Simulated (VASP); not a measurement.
# HBr (Fmmm) in VASP: further runs

Runs on HBr. Level: r2SCAN. Tasks: single point.

Everything below comes from runs of VASP 6.6.1. Logs are shortened: lines on timing, memory, paths and dates and some standing lists are left out, and cuts for length are marked.

## Step 1: The structure

It takes space group Fmmm (No. 69, orthorhombic). Conventional cell: a = 5.555 Å, b = 5.640 Å, c = 6.063 Å, α = 90.00°, β = 90.00°, γ = 90.00°. Around Br (site symmetry mmm) lie 6 H at 2.78 to 3.03 Å. Around H (site symmetry mmm) lie 6 Br at 2.78 to 3.03 Å.

## Step 2: Single point, r2SCAN

File INCAR:

```
  PREC = Accurate
  ENCUT = 700
  EDIFF = 1E-6
  ISMEAR = 0
  SIGMA = 0.05
  LREAL = F
  LASPH = T
  NELM = 100
  ALGO = Normal
  ISIF = 2
  LWAVE = F
  LCHARG = F
  METAGGA = R2SCAN
  LMIXTAU = T
  NBANDS = 11
  ADDGRID = F
```

File KPOINTS:

```
regular mesh
0
Gamma
  2 2 2
```

File POSCAR:

```
HBr
1.0
    0.0000000000      2.8200000000      3.0315000000
    2.7775000000      0.0000000000      3.0315000000
    2.7775000000      2.8200000000      0.0000000000
Br H
1 1
Direct
    0.5000000000      0.5000000000      0.5000000000
    0.0000000000      0.0000000000      0.0000000000
```

Potentials or basis: VASP PAW PBE potentials, release 64 (Br, H_h).

Launch:

```sh
$ cat potpaw_PBE.64/Br/POTCAR potpaw_PBE.64/H_h/POTCAR > POTCAR
$ mpirun -np 1 vasp_std > vasp.out
```

OUTCAR:

```text
PREC = Accurate
   ENCUT = 700
   EDIFF = 1E-6
   ISMEAR = 0
   LREAL = F
   LASPH = T
   NELM = 100
   ISIF = 2
   METAGGA = R2SCAN

 Found      5 irreducible k-points:

 Following reciprocal coordinates:
            Coordinates               Weight
  0.000000  0.000000  0.000000      1.000000
  0.500000  0.000000  0.000000      4.000000
  0.500000  0.500000  0.000000      1.000000
  0.500000  0.000000  0.500000      1.000000
  0.000000  0.500000  0.500000      1.000000
   k-points           NKPTS =      5   k-points in BZ     NKDIM =      5   number of bands    NBANDS=     11
   number of dos      NEDOS =    301   number of ions     NIONS =      2
   total plane-waves  NPLWV =  46656
   dimension x,y,z NGX =    36 NGY =   36 NGZ =   36
   dimension x,y,z NGXF=    72 NGYF=   72 NGZF=   72
   ions per type =               1   1
   NGX,Y,Z   is equivalent  to a cutoff of  14.45, 14.56, 15.12 a.u.
   NGXF,Y,Z  is equivalent  to a cutoff of  28.91, 29.11, 30.24 a.u.
 SYSTEM =  unknown system
   PREC   = accura    normal or accurate (medium, high low for compatibility)
   ISTART =      0    job   : 0-new  1-cont  2-samecut
   ICHARG =      2    charge: 1-file 2-atom 10-const
   ISPIN  =      1    spin polarized calculation?
   LNONCOLLINEAR =      F non collinear calculations
   LSORBIT =      F    spin-orbit coupling
   LASPH  =      T    aspherical Exc in radial PAW
   ENCUT  =  700.0 eV  51.45 Ry    7.17 a.u.   8.93  8.87  8.54*2*pi/ulx,y,z
   NELM   =    100;   NELMIN=  2; NELMDL= -5     # of ELM steps
   EDIFF  = 0.1E-05   stopping-criterion for ELM
   LREAL  =      F    real-space projection
   EDIFFG = 0.1E-04   stopping-criterion for IOM
   NSW    =      0    number of steps for IOM
   IBRION =     -1    ionic relax: 0-MD 1-quasi-New 2-CG
   NFREE  =      0    steps in history (QN), initial steepest desc. (CG)
   ISIF   =      2    stress and relaxation
   ISYM   =      2    0-nonsym 1-usesym 2-fastsym
   POTIM  = 0.5000    time-step for ionic-motion
   TEBEG  =    0.0;   TEEND  =   0.0 temperature during run
   PSTRESS=    0.0 pullay stress
   NELECT =       8.0000    total number of electrons
   NUPDOWN=      -1.0000    fix difference up-down
   EMIN   =  10.00;   EMAX   =-10.00  energy-range for DOS
   EFERMI =   0.00;   METHOD = LEGACY
   ISMEAR =     0;   SIGMA  =   0.05  broadening in eV -4-tet -1-fermi 0-gaus
   EFERMI_NEDOS =   21; number of points for ismear=-14 and -15
   IALGO  =     38    algorithm
   IMIX   =      4    mixing-type and parameters
     AMIX     =   0.40;   BMIX     =  1.00
     AMIX_MAG =   1.60;   BMIX_MAG =  1.00
  volume/ion in A,a.u.               =      23.74       160.23
  Fermi-wavevector in a.u.,A,eV,Ry     =   0.904152  1.708599 11.122628  0.817490
  Thomas-Fermi vector in A             =   2.027564
   LORBIT       =      0    0 simple, 1 ext, 2 COOP (PROOUT), +10 PAW based schemes
   METAGGA = R2SCAN    functional components
   LHFCALC =     F    Hartree Fock is set to
   AEXX    =    0.0000 exact exchange contribution
   IVDW    =     0    specifies the selected vdW correction
   LEPSILON=     F    determine dielectric tensor
   LRPA    =     F    only Hartree local field effects (RPA)
 non-spin polarized calculation
 Gauss-broadening in eV      SIGMA  =   0.05
  energy-cutoff  :      700.00
  volume of cell :       47.49
 maximum number of plane-waves:      2030
 NGX is ok and might be reduce to    36
   NGX = 17   NGY = 17   NGZ = 17

 number of electron       7.9999999 magnetization

 Free energy of the ion-electron system (eV)
  ---------------------------------------------------
  ext. energy  EPLUGINS =         0.00000000
  ---------------------------------------------------
  free energy    TOTEN  =       -13.31918731 eV

  energy without entropy =      -13.30552851  energy(sigma->0) =      -13.31235791

 E-fermi :  -2.4293     XC(G=0):  -7.8874

 val. band max:       -2.4921770693   @ k =   0.5000   0.0000   0.5000
 cond. band min:      -2.4191829828   @ k =   0.0000   0.0000   0.0000
 fundamental gap:      0.0729940864
 Fermi energy:        -2.4292522442

 k-point     1 :       0.0000    0.0000    0.0000
  band No.  band energies     occupation
      1     -16.1919      2.00000
      2      -2.4192      0.77580
      3      -2.4059      0.50978
      4      -2.3909      0.27860
      5      -2.3675      0.08055
      6       8.4470      0.00000
      7       9.4901      0.00000
      8       9.9369      0.00000
      9      10.0168      0.00000
     10      12.0805      0.00000
     11      12.7192      0.00000

 k-point     2 :       0.5000    0.0000    0.0000
  band No.  band energies     occupation
      1     -15.8451      2.00000
      2      -5.4780      2.00000
      3      -2.7223      2.00000
      4      -2.5144      1.98401
      5       0.0951      0.00000
      6       5.4418      0.00000
      7       8.2469      0.00000
      8       8.8289      0.00000
      9      11.9094      0.00000
     10      14.1412      0.00000
     11      14.7435      0.00000

 k-point     3 :       0.5000    0.5000    0.0000
  band No.  band energies     occupation
      1     -15.8177      2.00000
      2      -4.3001      2.00000
      3      -3.0062      2.00000
      4      -2.9595      2.00000
      5      -2.4067      0.52406
      6       6.9085      0.00000
      7       9.8663      0.00000
      8      12.3597      0.00000
      9      12.9769      0.00000
     10      13.2430      0.00000
     11      14.6229      0.00000

 k-point     4 :       0.5000    0.0000    0.5000
  band No.  band energies     occupation
      1     -15.7252      2.00000
      2      -4.2913      2.00000
      3      -3.3203      2.00000
      4      -3.0043      2.00000
      5      -2.4922      1.92489
      6       6.6031      0.00000
      7      10.6462      0.00000
      8      11.9570      0.00000
      9      11.9688      0.00000
     10      13.4207      0.00000
     11      14.7233      0.00000

 k-point     5 :       0.0000    0.5000    0.5000
  band No.  band energies     occupation
      1     -15.7112      2.00000
      2      -4.2755      2.00000
      3      -3.3369      2.00000
      4      -3.0657      2.00000
      5      -2.5061      1.97029
      6       6.5164      0.00000
      7      10.8281      0.00000
      8      12.0007      0.00000
      9      12.0181      0.00000
     10      13.1871      0.00000
     11      14.6550      0.00000

------------------------ aborting loop because EDIFF is reached ----------------------------------------

  FORCE on cell =-STRESS in cart. coord.  units (eV):
  Direction    XX          YY          ZZ          XY          YZ          ZX
  --------------------------------------------------------------------------------------
  -------------------------------------------------------------------------------------
  Total       -2.1075018     -1.5752531     -0.5404289     -0.0000000      0.0000000      0.0000000
  in kB      -71.1029797    -53.1459500    -18.2330127     -0.0000000      0.0000000      0.0000000
  external PRESSURE =     -47.4939808 kB  Pullay stress =       0.0000000 kB

 VOLUME and BASIS-vectors are now :
 -----------------------------------------------------------------------------
  energy-cutoff  :      700.00
  volume of cell :       47.49
      direct lattice vectors                 reciprocal lattice vectors
     0.000000000  2.820000000  3.031500000    -0.180018002  0.177304965  0.164934851
     2.777500000  0.000000000  3.031500000     0.180018002 -0.177304965  0.164934851
     2.777500000  2.820000000  0.000000000     0.180018002  0.177304965 -0.164934851

 POSITION                                       TOTAL-FORCE (eV/Angst)
 -----------------------------------------------------------------------------------
      2.77750      2.82000      3.03150        -0.000000      0.000000      0.000000
      0.00000      0.00000      0.00000         0.000000     -0.000000      0.000000
 -----------------------------------------------------------------------------------
    total drift:                                0.000000      0.000000      0.000000

  FREE ENERGIE OF THE ION-ELECTRON SYSTEM (eV)
  ---------------------------------------------------
  free  energy   TOTEN  =       -13.3191873076 eV

  energy  without entropy=      -13.3055285148  energy(sigma->0) =      -13.31235791
```

Wall time 26 s (1 thread of Intel Xeon Platinum 8488C (Sapphire Rapids), shared host); peak memory 0.21 GiB.

The run converged, but some of its settings lie outside the range that counts as converged, so its numbers aren't taken as properties of the crystal.

What came out:

```yaml
Free_energy: -13.3192 eV
Band_gap_on_the_k_mesh: none (metal or under the smearing width)
```

Caveat: the k mesh is coarse (spacing up to 0.95 Å⁻¹), so the values aren't converged; the cutoff is under 1.25 times the usual one of these potentials, so pressure, stress and relaxed cells hold a basis-set (Pulay) error; the PAW data sets were made with another functional, which shifts forces and pressure a little.

## Step 3: Single point, r2SCAN

INCAR is that of step 2.

KPOINTS is that of step 2.

File POSCAR:

```
HBr
1.0
    0.0000000000      2.8200000000      3.0315000000
    2.7775000000      0.0000000000      3.0315000000
    2.7775000000      2.8200000000      0.0000000000
Br H
1 1
Direct
    0.5164780000      0.4925340000      0.5064700000
   -0.0340740000      0.0158880000      0.0072990000
```

Potentials or basis: VASP PAW PBE potentials, release 64 (Br, H_h).

Launch:

```sh
$ cat potpaw_PBE.64/Br/POTCAR potpaw_PBE.64/H_h/POTCAR > POTCAR
$ mpirun -np 1 vasp_std > vasp.out
```

Run time: 26 s. Hardware: 1 thread of Intel Xeon Platinum 8488C (Sapphire Rapids), shared host; peak memory 0.21 GiB.

The run converged, but some of its settings lie outside the range that counts as converged, so its numbers aren't taken as properties of the crystal.

What came out:

```yaml
Free_energy: -13.4239 eV
Largest_force: 1.028 eV/Å
Band_gap_on_the_k_mesh: none (metal or under the smearing width)
```

Caveat: the k mesh is coarse (spacing up to 0.95 Å⁻¹), so the values aren't converged; the cutoff is under 1.25 times the usual one of these potentials, so pressure, stress and relaxed cells hold a basis-set (Pulay) error; the PAW data sets were made with another functional, which shifts forces and pressure a little.

## Step 4: Single point, r2SCAN

INCAR, as its differences from that of step 3:

```diff
@@ -1,3 +1,3 @@
   PREC = Accurate
-  ENCUT = 700
+  ENCUT = 800
   EDIFF = 1E-6
```

KPOINTS is that of step 3.

File POSCAR:

```
HBr
1.0
    0.0000000000      2.8200000000      3.0315000000
    2.7775000000      0.0000000000      3.0315000000
    2.7775000000      2.8200000000      0.0000000000
Br H
1 1
Direct
    0.5000000000      0.5000000000      0.5000000000
    0.0000000000      0.0000000000      0.0000000000
```

Launch:

```sh
$ cat potpaw_PBE.64/Br/POTCAR potpaw_PBE.64/H_h/POTCAR > POTCAR
$ mpirun -np 1 vasp_std > vasp.out
```

Wall time 33 s (1 thread of Intel Xeon Platinum 8488C (Sapphire Rapids), shared host); peak memory 0.25 GiB.

The run converged, but some of its settings lie outside the range that counts as converged, so its numbers aren't taken as properties of the crystal.

Results:

* Free energy: -13.3192 eV
* Band gap on the k mesh: none (metal or under the smearing width)

Caveat: the k mesh is coarse (spacing up to 0.95 Å⁻¹), so the values aren't converged; the cutoff is under 1.25 times the usual one of these potentials, so pressure, stress and relaxed cells hold a basis-set (Pulay) error; the PAW data sets were made with another functional, which shifts forces and pressure a little.

## Step 5: For comparison

An earlier run on the cell as given: functional PBE; potentials or basis VASP PAW PBE potentials, release 64 (Br, H); cutoff 520 eV; k mesh 8 × 8 × 8; occupations fermi-dirac, width 0.05 eV; no spin polarisation.

- Pressure: -7.1 GPa
- Band gap on the k mesh: none (metal or under the smearing width)
